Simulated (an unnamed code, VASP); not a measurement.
Te2Mo in VASP and in the unnamed code

The input INCAR:

```
ALGO = Fast
EDIFF = 1E-6
EDIFFG = -0.005
ENCUT = 600
GGA = PE
IBRION = 2
ISIF = 3
ISMEAR = 0
IVDW = 12
LASPH = True
LCHARG = False
LREAL = False
LWAVE = False
NELM = 100
NSW = 100
PREC = Accurate
SIGMA = 0.02
```

File KPOINTS:

```
k-points
0
Gamma
  9 9 2
```

The input POSCAR:

```
Te2Mo
1.0
    3.5182000000      0.0000000000      0.0000000000
   -1.7591000000      3.0468505756      0.0000000000
    0.0000000000      0.0000000000     13.9736000000
Te Mo
4 2
Direct
    0.3333333333      0.6666666667      0.6210000000
    0.6666666667      0.3333333333      0.1210000000
    0.3333333333      0.6666666667      0.8790000000
    0.6666666667      0.3333333333      0.3790000000
    0.3333333333      0.6666666667      0.2500000000
    0.6666666667      0.3333333333      0.7500000000
```

Input for the unnamed code:

```yaml
crystal:
  lattice:
    - [3.5182, 0.0, 0.0]
    - [-1.7591, 3.0468505756, 0.0]
    - [0.0, 0.0, 13.9736]
  atoms:
    - { symbol: Te, position: [0.3333333333, 0.6666666667, 0.621] }
    - { symbol: Te, position: [0.6666666667, 0.3333333333, 0.121] }
    - { symbol: Te, position: [0.3333333333, 0.6666666667, 0.879] }
    - { symbol: Te, position: [0.6666666667, 0.3333333333, 0.379] }
    - { symbol: Mo, position: [0.3333333333, 0.6666666667, 0.25] }
    - { symbol: Mo, position: [0.6666666667, 0.3333333333, 0.75] }
basis:
  ecutwfc: 420
kpoints:
  mp_grid: { grid: [9, 9, 2] }
hamiltonian:
  xc: pbe
  dispersion: d3bj
scf:
  occupations: { method: gaussian, width: 0.02 }
output:
  forces: true
  stress: true
  eigenvalues: true
relax:
  adjacent_minimum: "off"
  f_tol: 0.005
  max_steps: 80
  cell: { stress_tol: 0.05 }
```

Alike in both runs: task relaxation of cell and atoms; functional PBE; dispersion D3(BJ); k mesh 9 × 9 × 2; occupations gaussian, width 0.02 eV; no spin polarisation.

```csv
,VASP,unnamed code
version,VASP 6.6.1,unnamed code
potentials or method,"VASP PAW PBE potentials, release 64 (Te, Mo_sv)","scalar-relativistic, plane waves, PAW"
plane-wave cutoff (eV),600,420
valence electrons in the cell,52,92
```

```csv
,VASP,unnamed code,unnamed code less VASP
"gap on the k mesh at the Fermi level, each at its own relaxed structure (eV)",0.66,0.67,+0.015
relaxed volume (Å³/atom),24.13,24.18,+0.050
relaxed cell length with the largest relative difference (Å),13.681,13.702,+0.0203
energy change over the relaxation (meV/atom),-4,-4,+0.4
```

The two sets of potentials don't hold the same shells in valence. The unnamed code warned: «relaxed_geometry_near_dispersion_switch».

Caveats: spin-orbit coupling is left out, which moves the levels of the heavy elements; an odd mesh through Γ misses points on the zone boundary, where band edges often lie. A hybrid or GW would open this gap; PBE tends to underestimate it.

Time and hardware:

- unnamed code: 18 s of wall time on 4 threads of an Arm Neoverse V1, started by `dft run input.yaml --threads 4 --pin off --max-ram 10240MiB --backend cpu --events-out ev --progress --plain --runs-dir out`.

Each run was timed once on a host shared with other jobs, which can slow it. The unnamed code's time covers its whole relaxation, of 6 steps. The unnamed code was a development build.
